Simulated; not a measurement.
Li$_{2}$Se (Fm-3m), a vibration from a frozen displacement

All numbers below come from DFT PBE, scalar-relativistic, plane waves, PAW. Settings: plane waves to 420 eV, k-mesh 4×4×4 (Γ-centred), Gaussian smearing 0.05 eV. No spin polarisation. Energies are free energies at this smearing, counted from the undisturbed cell; pressure is positive in compression.

The undisturbed cell (as given, not relaxed at this level; it stands at 0.0 GPa):

```xyz
12
Lattice="6.0050 0.0000 0.0000 0.0000 -6.0050 0.0000 0.0000 0.0000 -6.0050" Properties=species:S:1:pos:R:3 pbc="T T T"
Li    1.5012   -1.5012   -1.5012
Li    4.5038   -4.5038   -1.5012
Li    4.5038   -1.5012   -4.5038
Li    1.5012   -4.5038   -4.5038
Li    4.5038   -4.5038   -4.5038
Li    1.5012   -1.5012   -4.5038
Li    1.5012   -4.5038   -1.5012
Li    4.5038   -1.5012   -1.5012
Se    0.0000   -3.0025   -3.0025
Se    3.0025    0.0000   -3.0025
Se    3.0025   -3.0025    0.0000
Se    0.0000    0.0000    0.0000
```

Atom 1 (Li) is moved by x along the Cartesian unit vector (0.000, 1.000, 0.000); the cell and all other atoms stay fixed. The cell's volume is 216.54 Å³; the moved atoms weigh 6.940 u together and the others 364.464 u. Some rows repeat others by symmetry and weren't run.

```csv
x (Å),ΔE (meV/cell),total force on the moved atoms along the move (eV/Å),pressure (GPa)
-0.6000,451.20,1.5284,0.6945
-0.5400,364.32,1.3681,0.5742
-0.4800,287.00,1.2097,0.4635
-0.4200,219.12,1.0532,0.3637
-0.3600,160.58,0.8985,0.2755
-0.3000,111.26,0.7456,0.1996
-0.2400,71.07,0.5943,0.1367
-0.1800,39.92,0.4444,0.0872
-0.1200,17.72,0.2956,0.0516
0.0000,0.00,0.0000,0.0231
0.1200,17.72,-0.2956,0.0516
0.1800,39.92,-0.4444,0.0872
0.2400,71.07,-0.5943,0.1367
0.3000,111.26,-0.7456,0.1996
0.3600,160.58,-0.8985,0.2755
0.4200,219.12,-1.0532,0.3637
0.4800,287.00,-1.2097,0.4635
0.5400,364.32,-1.3681,0.5742
0.6000,451.20,-1.5284,0.6945
```

**Question.** What frequency belongs to this motion?

**Answer.** The force constant is k = −dF/dx = 2.463 eV/Å², from the parabola through x = -0.1200, 0 and 0.1200. In every cell the moved atoms swing against the rest, so the mass is μ = m₁m₂/(m₁ + m₂) = 6.810 u, and ν̃ = 521.5 cm⁻¹ × √(|k|/μ) = 314 cm⁻¹. The pattern needn't be a normal mode: ν̃² is then a weighted mean of the squared nonzero frequencies at the zone centre of this cell, taken without macroscopic field, so it lies between the lowest and the highest of them.

**Question.** How far does the harmonic law reach?

**Answer.** At x = -0.600 Å, kx²/2 = 443.40 meV against the computed 451.20 meV (+1.8 %): the well is still close to harmonic there.

**Question.** The pressure changes with x². What does that say about the frequency under compression?

**Answer.** With E = k(V)x²/2, k ∝ V^(−2γ) and x scaling with the cell as V^(1/3), P − P0 = −∂E/∂V = (2γ − 2/3) ΔE/V. At x = 0.1800 Å, V(P − P0) = 216.54 × 0.06409 / 160.2 eV = 86.63 meV and ΔE = 39.92 meV, so γ = 1/3 + V(P − P0)/(2ΔE) = 1.42. This is the Grüneisen parameter of the motion under uniform scaling of the cell: shrinking the cell evenly by 1 % in volume raises the frequency by about 1.42 %.

Cost: 10 runs of about 3.1 core-minutes in all, on Arm Neoverse V2 (shared hosts).